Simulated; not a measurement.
**Levels of theory for BeTe (zincblende)**

What experiment reports for this phase, and the runs try to reproduce:
- lattice constant a: 5.627 Å (cubic lattice constant; literature experimental value used as input to the calculation; temperature not stated; quoted in “The band structure of BeTe - a combined experimental and theoretical study”, 1997, arxiv:cond-mat/9712266)
- band gap: 2.7 eV (absolute (indirect, Gamma to X) gap; literature value quoted in the theory comparison; sample and temperature not stated; quoted in “The band structure of BeTe - a combined experimental and theoretical study”, 1997, arxiv:cond-mat/9712266)

The calculated numbers come from an electronic-structure code. Calculated for a static, non-magnetic cell.

BeTe built on the zincblende prototype, relaxed with r2SCAN. Space group F-43m (No. 216), cubic; a = 5.657 Å in the conventional setting, 22.63 Å³ an atom. Around Be lie 4 Te at 2.45 Å; around Te lie 4 Be at 2.45 Å.

```cif
data_structure
_symmetry_space_group_name_H-M 'F-43m'
_symmetry_Int_Tables_number 216
_cell_length_a 5.6572
_cell_length_b 5.6572
_cell_length_c 5.6572
_cell_angle_alpha 90.000
_cell_angle_beta 90.000
_cell_angle_gamma 90.000
_cell_volume 181.06
loop_
_atom_site_label
_atom_site_type_symbol
_atom_site_symmetry_multiplicity
_atom_site_Wyckoff_symbol
_atom_site_fract_x
_atom_site_fract_y
_atom_site_fract_z
_atom_site_occupancy
Be1 Be 4 a 0.00000 0.00000 0.00000 1
Te1 Te 4 d 0.25000 0.25000 0.75000 1
```

Relaxed lattice by functional, symmetry kept:
```csv
functional,k mesh,a (Å),volume (Å³/atom)
PBE,8×8×8,5.664,22.71
r2SCAN,8×8×8,5.657,22.63
```

Gaps on the r2SCAN cell, each the least over its mesh and the special points:
```json
{"level": "PBE", "k mesh": "8×8×8", "gap (eV)": "2.02", "kind": "indirect", "edges": "Γ → X", "least direct gap (eV)": "3.64"}
{"level": "PBE+SOC", "k mesh": "8×8×8", "gap (eV)": "1.73", "kind": "indirect", "edges": "Γ → X", "least direct gap (eV)": "3.31"}
{"level": "r2SCAN", "k mesh": "8×8×8", "gap (eV)": "2.38", "kind": "indirect", "edges": "Γ → X", "least direct gap (eV)": "4.04"}
{"level": "HSE06", "k mesh": "6×6×6", "gap (eV)": "2.69", "kind": "indirect", "edges": "Γ → X", "least direct gap (eV)": "4.48"}
{"level": "PBE0", "k mesh": "6×6×6", "gap (eV)": "3.35", "kind": "indirect", "edges": "Γ → X", "least direct gap (eV)": "5.16"}
{"level": "G0W0@PBE (135 empty bands, 120 eV, 4×4×4)", "k mesh": "4×4×4", "gap (eV)": "2.80", "kind": "–", "edges": "Γ → X (mesh)", "least direct gap (eV)": "–"}
```
PBE: smearing of 0.02 eV; the others have fixed occupations.
Wave cutoffs: 420 eV, 500 eV (r2SCAN).
The G0W0 gap is PBE's gap over the path plus the quasiparticle shift read on the mesh. G0W0 values are finite-basis, finite-mesh values.

The HSE06 gap is indirect, 2.69 eV (Γ to X), below the direct gap of 4.48 eV at Γ. Spin-orbit coupling changes the PBE gap by -0.291 eV, to 1.73 eV; at Γ the threefold valence level splits into a fourfold and a twofold level 0.94 eV apart, the fourfold one on top.

Set against the finite-basis gap of 2.80 eV from G0W0@PBE (135 empty bands, 120 eV, 4×4×4), PBE's least gap plus the shift on the mesh, where the gap is 2.79 eV, the closest functional is HSE06, which differs by -0.11 eV. The others: r2SCAN -0.42, PBE0 +0.55, PBE -0.78 eV. The yardstick's own error is a tenth of an eV or more. r2SCAN covers 53 % of the step from PBE to HSE06. For gaps to 0.1 eV, spin-orbit coupling (up to 0.330 eV on PBE's least or direct gap) has to be included. All these functionals give a gap of the same kind, indirect.

Comparison with experiment:
- Lattice constant a, measured 5.627 Å: PBE 5.664 (+0.7 %), r2SCAN 5.657 (+0.5 %).
- Gap, measured 2.7 eV (indirect): PBE 2.02 (-0.68), PBE+SOC 1.73 (-0.97), r2SCAN 2.38 (-0.32), HSE06 2.69 (-0.01), PBE0 3.35 (+0.65), G0W0@PBE (135 empty bands, 120 eV, 4×4×4) 2.80 (+0.10) eV.
The calculated lattice is static; the measured one holds thermal expansion and zero-point motion. Measured gaps include zero-point and thermal shifts, optical ones also the exciton binding, and spin-orbit coupling, which only the levels marked +SOC hold. Reports marked as nanostructured, strained, doped, implanted or mixed samples, and transport gaps, were set aside.

The meshes of the hybrids are coarse, so their gaps aren't converged to the digits shown.

Time and hardware: 8 timed runs behind this (inputs of 2 atoms) took 2 to 45 s of wall time each (median 5.3 s), on 2 threads of Arm Neoverse V2. For example: PBE band structure, 2 s; r2SCAN single point, 2.8 s; PBE relaxation, 3.3 s; r2SCAN relaxation, 5.3 s; HSE06 single point, 44 s; PBE0 single point, 45 s. Launch command: `dft run input.yaml --threads 2 --pin off --max-ram 2211MiB --backend cpu --events-out ev --progress --plain --runs-dir out`. The times give a sense of scale, and aren't a controlled comparison. The hosts were shared, so the times are rough. The program was a development build.
